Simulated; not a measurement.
# Na4Al3Si3ClO12, one structure, two calculations

Cell: a Materials Project structure (computed, not necessarily an observed phase), taken as it stands.

Space group C2 (No. 5); a = 12.7106, b = 8.9889, c = 8.9635 Å, β = 134.80°.

```
site  Wyckoff  site symmetry       x       y       z
 Na1       4c              1  0.3241  0.6789  0.0066
 Na2       4c              1  0.1818  0.8204  0.3549
 Al5       2b              2  0.5000  0.7519  0.5000
 Al6       4c              1  0.2515  0.0007  0.7559
 Si8       4c              1  0.4953  0.9991  0.7440
 Si9       2b              2  0.5000  0.2464  0.5000
  Cl       2a              2  0.5000  0.5008  0.0000
 O12       4c              1  0.3502  0.6508  0.2843
 O13       4c              1  0.3639  0.9400  0.0185
 O14       4c              1  0.5553  0.1403  0.6968
 O15       4c              1  0.6428  0.3439  0.5901
 O16       4c              1  0.6403  0.0619  0.2894
 O17       4c              1  0.4317  0.8644  0.5787
```

One atom of each set is listed; the run and its k-mesh use a cell of 23 atoms with edges of 7.78, 7.78, 8.96 Å.

First run. The numbers come from a DFT calculation (PBE, plane waves and PAW, scalar-relativistic, 420 eV cutoff, Γ-centred 4×4×4 k-points, Fermi–Dirac smearing 0.02 eV).

```tsv
site	V_zz (10²¹ V/m²)	η
Na1	-0.72	0.71
Na2	-0.47	0.98
Al5	-1.66	0.63
Al6	-1.58	0.19
Si8	2.24	0.17
Si9	1.82	0.89
Cl	-0.10	0.15
O12	3.27	0.41
O13	6.59	0.24
O14	8.94	0.29
O15	6.94	0.27
O16	6.33	0.36
O17	5.99	0.32
```

Second run. The same atoms and settings, except that the functional is r2SCAN and the cutoff is 500 eV.

**Question.** What does the second run give?

**Answer.** 

```
site   V_zz     η  change of V_zz
 Na1  -0.74  0.73           -0.02
 Na2   0.50  0.87               –
 Al5  -1.66  0.61            0.00
 Al6  -1.57  0.21           +0.01
 Si8   2.25  0.15           +0.01
 Si9   1.82  0.94            0.00
  Cl  -0.10  0.26            0.00
 O12   2.98  0.36           -0.29
 O13   6.43  0.21           -0.16
 O14   8.85  0.28           -0.09
 O15   6.78  0.25           -0.16
 O16   6.15  0.34           -0.18
 O17   5.82  0.29           -0.17
```

The largest change of V_zz along a kept axis is on O12, from 3.27 to 2.98. In per cent, |V_zz| changes by +3 on Na, -1 to 0 on Al, 0 to +1 on Si, -9 to -1 on O (all sites that start above 0.5). On Na2 the largest principal value lies along another axis in the second run, so the two V_zz can't be compared directly.

For the second run: The largest force is 0.4 eV/Å, so the atoms aren't at the calculated equilibrium and relaxing them would move these values. With these PAW files V_zz is typically within 2 to 3 % of all-electron values, but misses above 10 % occur on Al.

Cost: of two timed runs behind this (inputs of 23 atoms), the shorter took 2.1 min of wall time and the longer 3.8 min, on one thread of Arm Neoverse V1. Launch command: `dft run input.yaml --threads 1 --pin off --max-ram 2560MiB --backend cpu --events-out ev --progress --plain --runs-dir out`. The hosts were shared, so the times are rough. The program was a development build.
